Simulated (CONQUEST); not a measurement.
Crystal: HfB.

```
CELL_PARAMETERS angstrom
3.26683 0.00000 0.00000
0.00000 3.26683 0.00000
0.00000 0.00000 4.62000
ATOMIC_POSITIONS crystal
Hf 0.00000 0.00000 0.50000
Hf 0.50000 0.50000 0.00000
B 0.00000 0.00000 0.00000
B 0.50000 0.50000 0.50000
```

| Property | Result |
| --- | --- |
| Program | CONQUEST 1.3 |
| Task | single point |
| Functional | PBE |
| Potentials or basis | PseudoDojo NC PBE, DZP, grid cutoff 120 Ha |
| k mesh | 8 × 8 × 6 |
| Occupations | fermi-dirac, width 0.05 eV |
| Spin | no spin polarisation |

On this cell: pressure 32.2 GPa; largest force zero by symmetry; band gap on the k mesh none (metal or under the smearing width).

The same run follows on a disturbed copy (atoms moved at random, drawn with an rms of 0.05 Å):

```
CELL_PARAMETERS angstrom
3.26683 0.00000 0.00000
0.00000 3.26683 0.00000
0.00000 0.00000 4.62000
ATOMIC_POSITIONS crystal
Hf 0.01256 0.99269 0.50410
Hf 0.51256 0.49269 0.00410
B 0.48530 0.49787 0.49248
B 0.98530 0.99787 0.99248
```

Q: What changes?

A: The energy (extrapolated to zero smearing) moves by +34.4 meV/atom; pressure 32.9 GPa; largest force 1.316 eV/Å; band gap on the k mesh none (metal or under the smearing width).

Forces on the atoms (eV/Å):
```
Hf  -1.140  0.236 -0.615
Hf  -1.140  0.236 -0.615
B    1.134 -0.225  0.612
B    1.134 -0.225  0.612
```

Caveats: the box holds several primitive cells, so bands are folded and the points are those of the box's own zone; the basis of atomic orbitals isn't converged, which shifts pressures, moduli and gaps; the pressure on the cell as given is tens of GPa (some runs); the run breaks the cell's symmetry a little (some runs).

Run times: two timed runs behind this (PBE single point) took 2.4 min of wall time each, on one thread of Intel Xeon Platinum 8375C (Ice Lake). Launch command: `Conquest`. The hosts were shared with other jobs.
